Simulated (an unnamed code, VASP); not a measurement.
**ZrO2 in VASP and in the unnamed code**

INCAR

```
  PREC = Accurate
  ENCUT = 520
  EDIFF = 1E-7
  ISMEAR = -1
  SIGMA = 0.05
  LREAL = False
  LASPH = True
  NELM = 100
  ALGO = Normal
  ISIF = 2
  LWAVE = False
  LCHARG = False
  GGA = PE
  NBANDS = 33
```

File KPOINTS:

```
regular mesh
0
Gamma
  6 6 8
```

The input POSCAR:

```
ZrO2
1.0
    4.8677074977      0.0000000000      0.0000000000
    0.0000000000      4.8677074977      0.0000000000
    0.0000000000      0.0000000000      3.2587998175
Zr O
2 4
Direct
    0.5000000000      0.5000000000      0.5000000000
    0.0000000000      0.0000000000      0.0000000000
    0.3055973300      0.6944026700      0.0000000000
    0.8055973300      0.8055973300      0.5000000000
    0.1944026700      0.1944026700      0.5000000000
    0.6944026700      0.3055973300      0.0000000000
```

The input input.yaml:

```yaml
crystal:
  lattice:
    - [4.8677074977, 0.0, 0.0]
    - [0.0, 4.8677074977, 0.0]
    - [0.0, 0.0, 3.2587998175]
  atoms:
    - { symbol: Zr, position: [0.5, 0.5, 0.5] }
    - { symbol: Zr, position: [0.0, 0.0, 0.0] }
    - { symbol: O, position: [0.30559733, 0.69440267, 0.0] }
    - { symbol: O, position: [0.80559733, 0.80559733, 0.5] }
    - { symbol: O, position: [0.19440267, 0.19440267, 0.5] }
    - { symbol: O, position: [0.69440267, 0.30559733, 0.0] }
hamiltonian:
  xc: pbe
  pseudopotentials: { kind: paw }
kpoints:
  mp_grid: { grid: [6, 6, 8] }
scf:
  occupations: { method: fermi_dirac, width: 0.05 }
output:
  forces: true
  stress: true
  eigenvalues: true
  write_density: true
  write_potential: true
  elf: true
  volumetric_format: npy
```

Measurements of this composition are mostly on another form, of space group No. 14.

Alike in both runs: task single point; functional PBE; k mesh 6 × 6 × 8; occupations fermi-dirac, width 0.05 eV; no spin polarisation.

|  | VASP | unnamed code |
| --- | --- | --- |
| version | VASP 6.6.1 | unnamed code |
| potentials or method | VASP PAW PBE potentials, release 64 (Zr_sv, O) | unnamed-code PAW |
| plane-wave cutoff (eV) | 520 | 420 |
| valence electrons in the cell | 48 | 48 |

The unnamed code gave:

```
gap on the k mesh at the Fermi level (eV)       : 3.62
least direct gap on the mesh (eV)               : 3.62
pressure (GPa)                                  : 3.0
largest component of the traceless stress (GPa) : 0.31
```

Problem. Estimate VASP's values.

Solution. gap on the k mesh at the Fermi level (eV): 3.61; least direct gap on the mesh (eV): 3.61; pressure (GPa): 3.3; largest component of the traceless stress (GPa): 0.19.

Caveats: the pressure holds a Pulay correction of +0.6 GPa for the finite cutoff (unnamed code). A k mesh can miss the band edges. PBE gaps usually lie below the measured ones, often by a third to a half.

How long it took:

- unnamed code: 4.5 s of wall time on 1 thread of an Intel Xeon at 2.3 GHz, started by `dft run input.yaml --threads 1 --pin off --max-ram 3584MiB --backend cpu --events-out ev --progress --plain --runs-dir out`.

Each run was timed once on a shared host, so it is rough. A time includes anything else that the run computed. The unnamed code was a development build. These times show the scale of the cost.
